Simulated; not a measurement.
YbC2:

```
Yb C
1.0
    -1.90792    1.90792    3.21379
     1.90792   -1.90792    3.21379
     1.90792    1.90792   -3.21379
Yb C
1 2
Direct
  0.00000 0.00000 0.00000
  0.40192 0.40192 0.00000
  0.59808 0.59808 0.00000
```

The cell comes from a database or a generator and needn't be the stable form of this composition.

| Property | Result |
| --- | --- |
| Program | unnamed code |
| Task | relaxation of cell and atoms |
| Functional | PBE |
| Potentials or basis | built-in PAW |
| Cutoff | 420 eV (not typed: the program's choice for these potentials) |
| k mesh | 10 × 10 × 10 |
| Occupations | fermi-dirac, width 0.05 eV |
| Spin | collinear spin, ferromagnetic start |
| Starting moments | [1.0, 0.0, 0.0] μB |

At the start: volume 15.60 Å³/atom.

**Question.** How do energy, volume and symmetry change on relaxing?

**Answer.** It ends after 8 steps and the volume is 14.21 Å³/atom (-8.9 %); space group I4/mmm (No. 139, to 0.05 Å); moment 0.11 μB per cell.

Step by step:
```tsv
step	energy change (eV)	largest force (eV/Å)	volume (Å³)
1	0.0000	1.5063	46.79
2	-0.0950	0.5122	41.92
3	-0.1053	0.1582	42.85
4	-0.1060	0.0318	42.75
5	-0.1061	0.0014	42.72
6	-0.1020	0.0026	42.72
7	-0.1023	0.0004	42.62
8	-0.1021	0.0005	42.62
```

Final structure:
```xyz
3
Lattice="-1.8537 1.8537 3.1011 1.8537 -1.8537 3.1011 1.8537 1.8537 -3.1011" Properties=species:S:1:pos:R:3 pbc="T T T"
Yb    0.0000    0.0000    0.0000
C     0.0000    0.0000    2.4606
C     0.0000    0.0000    3.7415
```

Caveat: the plane-wave basis is chosen anew once the cell has moved, so the energies of steps on either side of that aren't comparable; without U or exact exchange the f levels are misplaced, which can close gaps and shift moments and volumes; the starting moments weren't kept.

The PBE cell relaxation behind this (3 atoms in its input) took 84 s on 2 threads of Arm Neoverse V1, with a peak memory of 0.46 GiB. Launch command: `dft run input.yaml --threads 2 --pin off --max-ram 5632MiB --backend cpu --events-out ev --progress --plain --runs-dir out`. The host was shared, and the program was a development build.
